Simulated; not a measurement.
## SCF log, Sr$_{2}$RuO$_{4}$

The cell (7 atoms) is Sr$_{2}$RuO$_{4}$ as a measured crystal structure (space group I4/mmm). Source: COD entry 1542588; the sample's temperature and pressure aren't taken into account, and it need not be the stable phase.

Method: DFT, LDA, PAW, plane waves, scalar-relativistic.

Input file:

```yaml
crystal:
  lattice:
    - [-1.9355, 1.9355, 6.351]
    - [1.9355, -1.9355, 6.351]
    - [1.9355, 1.9355, -6.351]
  atoms:
    - { symbol: Sr, position: [0.3538, 0.3538, 0.0] }
    - { symbol: Sr, position: [0.6462, 0.6462, 0.0] }
    - { symbol: Ru, position: [0.0, 0.0, 0.0], spin: 2.0 }
    - { symbol: O, position: [0.5, 0.0, 0.5] }
    - { symbol: O, position: [0.0, 0.5, 0.5] }
    - { symbol: O, position: [0.163, 0.163, 0.0] }
    - { symbol: O, position: [0.837, 0.837, 0.0] }
  symmetry: { detect: false, time_reversal: true }
magnetization:
  spin_polarized: true
hamiltonian:
  xc: lda
  pseudopotentials: { kind: paw }
basis:
  ecutwfc: 420
kpoints:
  mp_grid: { grid: [5, 5, 7] }
scf:
  occupations: { method: fermi_dirac, width: 0.05 }
output:
  forces: true
  stress: true
```

Output (shortened):

```
basis.fft_grid_basis auto: the FFT boxes are laid along the combinations [[1, 0, 1], [0, 1, 1], [0, 0, 1]] of the cell's own vectors, 3.871, 3.871 and 6.916 Å long. The dense box has 27×27×48 points. Along the cell's own vectors, as sized, it would have 48×48×48, 3.16 times as many. [...]
Pseudopotentials: kind: paw
Pseudopotential: Sr, paw, valence charge 10, recommended cutoff 420 eV (normal), Sr.paw
Pseudopotential: Ru, paw, valence charge 16, recommended cutoff 420 eV (normal), Ru.paw
Pseudopotential: O, paw, valence charge 6, recommended cutoff 420 eV (normal), O.paw
Functional definition: SPW92
Crystal: 7 atoms, lattice volume = 95.167 Å³
Basis set: ecut = 420 eV, 1905 PW (Γ), FFT grids on a1+a3, a2+a3, a3
Bands: 38, of which v1, the nominal top of the filled ones, is band 30 counted from 1 (29 counted from 0)
Symmetry: 1 space group operations
k-points: 88 of 175 (time reversal used)
Non-local potential: Sr, projectors of the file, l = 0: 3, l = 1: 2, l = 2: 2
Non-local potential: Ru, projectors of the file, l = 0: 3, l = 1: 2, l = 2: 2, l = 3: 1
Non-local potential: O, projectors of the file, l = 0: 2, l = 1: 2, l = 2: 1
PAW frozen core: Sr, regenerated for the run's functional, and the local potential with it (the file was generated under x = pbe(κ = 0.804, μ = 0.2195149727645171), c = pbe(β = 0.06672455060314922))
PAW frozen core: Ru, regenerated for the run's functional, and the local potential with it (the file was generated under x = pbe(κ = 0.804, μ = 0.2195149727645171), c = pbe(β = 0.06672455060314922))
PAW frozen core: O, regenerated for the run's functional, and the local potential with it (the file was generated under x = pbe(κ = 0.804, μ = 0.2195149727645171), c = pbe(β = 0.06672455060314922))
Initial density: superposition of atomic densities (chi_scale 0.1, normalization cell, long waves kept (reshape's long-wave potential 0.26 eV rms))
Starting moments: Σ|m| = 2 μB on 1 of 7 sites
Initial wavefunctions: pseudopotential atomic-orbital guess
Functional: x = slater, c = lda
SCF iter   1: F=—  HF=-14879.766373 eV  |F-HF|=—  |Δ(HF+E_count)|=         —  Δρ=9.61e-2 (↑9.61e-2 ↓4.82e-2)  dr2=4.83e1  dr2_m=7.74e-1  M=0.389 μB ∫|m|=0.561 μB  β_m=0.30  ethr=3.10e-3  ⟨swp⟩=9.8  Hψ=35982  notcnv=0
Mixer restart at iter 1: flushing history
preconditioner: auto → Kerker (q_TF=auto, 2.526 Å⁻¹)  [metal: Δε(μ)=0.010 eV  Ē_g=13.409 eV  σ=0.050 eV  W_gap=0.05  n_scr=32 (ndim 8)  ℏωp=26.4 eV  f_vac=0.000  D(μ)=3.19/eV (n_scr^D=24)]
spin=Collinear: Kerker preconditioning applied to the charge; magnetization (m = ρ↑ − ρ↓) channel mixes plain (no charge-response kernel on spin).
SCF iter   2: F=—  HF=-14877.749001 eV  |F-HF|=—  |Δ(HF+E_count)|=    2.02e0  Δρ=6.15e-2 (↑6.15e-2 ↓2.78e-2)  dr2=1.93e1  dr2_m=5.10e-1  M=0.260 μB ∫|m|=0.342 μB  β_m=0.52  ethr=3.10e-3  ⟨swp⟩=3.0  Hψ=15455  notcnv=0  defer=210
SCF iter   3: F=—  HF=-14874.183055 eV  |F-HF|=—  |Δ(HF+E_count)|=    3.57e0  Δρ=1.56e-2 (↑1.56e-2 ↓1.47e-2)  dr2=2.58e0  dr2_m=3.05e-2  M=0.163 μB ∫|m|=0.179 μB  β_m=0.70  ethr=3.10e-3  ⟨swp⟩=5.0  Hψ=19614  notcnv=0  defer=278
SCF iter   4: F=—  HF=-14873.642417 eV  |F-HF|=—  |Δ(HF+E_count)|=   5.41e-1  Δρ=1.11e-2 (↑1.11e-2 ↓1.11e-2)  dr2=4.80e-1  dr2_m=7.01e-4  M=0.093 μB ∫|m|=0.096 μB  β_m=0.69  ethr=3.10e-3  ⟨swp⟩=4.2  Hψ=14771  notcnv=0  defer=403
SCF iter   5: F=—  HF=-14873.594370 eV  |F-HF|=—  |Δ(HF+E_count)|=   4.80e-2  Δρ=5.10e-3 (↑5.10e-3 ↓4.65e-3)  dr2=1.52e-1  dr2_m=5.08e-4  M=0.069 μB ∫|m|=0.071 μB  β_m=0.74  ethr=8.00e-4  ⟨swp⟩=2.5  Hψ=10956  notcnv=0  defer=409
SCF iter   6: F=—  HF=-14873.569694 eV  |F-HF|=—  |Δ(HF+E_count)|=   2.47e-2  Δρ=1.56e-3 (↑1.51e-3 ↓1.56e-3)  dr2=3.26e-2  dr2_m=5.96e-5  M=0.047 μB ∫|m|=0.048 μB  β_m=0.87  ethr=2.54e-4  ⟨swp⟩=3.2  Hψ=9263  notcnv=0  defer=408
SCF iter   7: F=—  HF=-14873.562002 eV  |F-HF|=—  |Δ(HF+E_count)|=   7.69e-3  Δρ=8.30e-4 (↑8.30e-4 ↓7.85e-4)  dr2=8.07e-3  dr2_m=8.85e-6  M=0.029 μB ∫|m|=0.030 μB  β_m=0.94  ethr=5.43e-5  ⟨swp⟩=2.6  Hψ=10702  notcnv=0  defer=399
SCF iter   8: F=—  HF=-14873.561182 eV  |F-HF|=—  |Δ(HF+E_count)|=   8.20e-4  Δρ=5.37e-4 (↑4.83e-4 ↓5.37e-4)  dr2=1.65e-3  dr2_m=2.98e-6  M=0.019 μB ∫|m|=0.020 μB  β_m=0.87  ethr=1.35e-5  ⟨swp⟩=2.2  Hψ=9235  notcnv=0  defer=398
[... 4 iterations left out ...]
SCF iter  13: F=—  HF=-14873.561084 eV  |F-HF|=—  |Δ(HF+E_count)|=   2.42e-7  Δρ=1.88e-5 (↑1.88e-5 ↓1.81e-5)  dr2=4.71e-8  dr2_m=2.86e-7  M=0.010 μB ∫|m|=0.010 μB  β_m=0.95  ethr=9.93e-10  ⟨swp⟩=2.0  Hψ=9876  notcnv=0  defer=394
SCF iter  14: F=—  HF=-14873.561085 eV  |F-HF|=—  |Δ(HF+E_count)|=   1.14e-7  Δρ=1.63e-5 (↑1.46e-5 ↓1.63e-5)  dr2=1.19e-7  dr2_m=1.77e-7  M=0.008 μB ∫|m|=0.008 μB  β_m=0.97  ethr=7.85e-11  ⟨swp⟩=2.6  Hψ=12896  notcnv=0  defer=394
SCF iter  15: F=—  HF=-14873.561085 eV  |F-HF|=—  |Δ(HF+E_count)|=   4.16e-8  Δρ=1.35e-5 (↑1.35e-5 ↓1.34e-5)  dr2=9.34e-8  dr2_m=1.32e-7  M=0.007 μB ∫|m|=0.007 μB  β_m=0.82  ethr=7.85e-11  ⟨swp⟩=3.0  Hψ=12318  notcnv=0  defer=394
SCF iter  16: F=—  HF=-14873.561085 eV  |F-HF|=—  |Δ(HF+E_count)|=   1.13e-7  Δρ=6.07e-6 (↑6.07e-6 ↓5.24e-6)  dr2=2.15e-8  dr2_m=2.35e-8  M=0.003 μB ∫|m|=0.003 μB  β_m=0.99  ethr=7.85e-11  ⟨swp⟩=3.1  Hψ=17159  notcnv=0  defer=394
SCF iter  17: F=—  HF=-14873.561085 eV  |F-HF|=—  |Δ(HF+E_count)|=   3.10e-8  Δρ=2.61e-6 (↑2.38e-6 ↓2.61e-6)  dr2=1.85e-8  dr2_m=1.12e-9  M=0.001 μB ∫|m|=0.001 μB  β_m=0.94  ethr=3.59e-11  ⟨swp⟩=3.1  Hψ=16965  notcnv=0  defer=394
SCF iter  18: F=—  HF=-14873.561085 eV  |F-HF|=—  |Δ(HF+E_count)|=  5.26e-10  Δρ=2.11e-6 (↑2.11e-6 ↓2.11e-6)  dr2=1.54e-8  dr2_m=1.94e-11  M=0.000 μB ∫|m|=0.000 μB  β_m=0.76  ethr=3.08e-11  ⟨swp⟩=2.0  Hψ=11827  notcnv=0  defer=394
SCF iter  19: F=-14873.561085 eV  HF=-14873.561085 eV  |F-HF|=2.39e-9  |Δ(HF+E_count)|=   2.23e-9  Δρ=7.93e-7 (↑7.93e-7 ↓7.85e-7)  dr2=2.79e-9  dr2_m=3.18e-13  M=0.000 μB ∫|m|=0.000 μB  ethr=2.57e-11  ⟨swp⟩=11.6  Hψ=29731  notcnv=0
SCF 1 converged in 19 iterations: F = -14873.561085 eV  dr2 = 2.79e-9
  greatest PAW one-centre occupation: 0.998 electrons in one spin orbital (limit 2), on the Ru atom at site 2 (counted from 0), in its partial waves of l = 0
WARN: the starting moments were not kept: the SCF closed with an absolute magnetisation of 1.4e-5 μB, where they sum to 2 μB in size (1 site). That is at most 0.1 of that sum. Measured as dr2_m measures the in/out step, that magnetisation stands 8.6e-11 eV from none, at or under the dr2_threshold of 1.0e-7 eV: it is no larger than a step whose dr2_m would equal this threshold. The system may hold no moment; this SCF shows only that its start led to no more than that. [...]
SCF converged after 19 iterations
Magnetization: 0.0000 μB (30.0000 up, 30.0000 down)
Absolute magnetization: 0.0000 μB (∫|ρ↑−ρ↓|, with the PAW one-centre terms)
Spin contamination: 0.0000 ħ² per cell (⟨S²⟩ above its minimum at these occupations)
Per-site moments (μB) at R_I (Å): [(1.7965e-8, 0.9997), (1.7841e-8, 0.9997), (7.4989e-6, 0.7983), (1.7269e-6, 0.7983), (1.7393e-6, 0.7983), (4.9184e-8, 0.8540), (2.5732e-8, 0.8540)]
Free energy (F): -14873.561085 eV
Harris-Foulkes:  -14873.561085 eV  (|F-HF|=2.39e-9)
Internal energy: -14873.528427 eV  (E = F + TS)
E sigma→0 (E₀):  -14873.544756 eV
Entropy (-TS):   -0.032658 eV (-4.665 meV/atom)
Fermi energy:    11.122645 eV
--- Per-component energies (eV) ---
  E_band       = -320.909909
  E_kinetic    = 1699.203053
  E_local      = -4972.483250  (includes V_loc(G=0)·N_el)
  E_nonlocal   = 960.038987
  E_hartree    = 1692.215532
  E_xc         = -823.201899
  E_vxc        = -936.125200  (∫ρ·V_xc dr)
  E_paw        = -9122.275859  (= ΣΔE_a)
  E_vpaw       = -455.985490  (= ΣTr[D̂ρ^β])
  E_aug_tail   = 0.009590  (compensation charges beyond the density's cutoff)
  E_ewald      = -4308.582222
  E_core_change = 1.547642  (= ΣΔE_core)
  E_smearing   = -0.032658  (= −TS)
  E_closure    = -0.000000  (closes the sum)
  Σ components = -14873.561085   (vs F -14873.561085, Δ=0.00e0)
--- Forces (eV/Å), atoms counted from 1 ---
  atom   1  Sr     0.00011877     0.00011876    -0.10094099
  atom   2  Sr    -0.00011877    -0.00011877     0.10096182
  atom   3  Ru     0.00000000     0.00000000     0.00001293
  atom   4  O     -0.00000000    -0.00000000     0.00000026
  atom   5  O      0.00000000     0.00000000     0.00000027
  atom   6  O      0.00025714     0.00025714    -0.28088180
  atom   7  O     -0.00025713    -0.00025714     0.28087995
  max |Σ_I F_I| component: 3.24e-5 eV/Å
--- Stress (GPa, compression-positive) ---
       -8.649542      -0.007330      -0.000677
       -0.007330      -8.649654      -0.000677
       -0.000677      -0.000677      -7.132939
  P = ⅓ Tr σ = -8.1440 GPa (-81.440 kbar)
```

With one magnetic atom in the cell its copies can only be parallel; orders in a larger cell may lie lower. The mesh has less symmetry than the lattice, which lowers the symmetry of the run. The program warns that the starting moments weren't kept.

The run took 53 s on 2 threads of x86-64 server CPU, with other jobs on the host, peak memory 0.72 GiB.
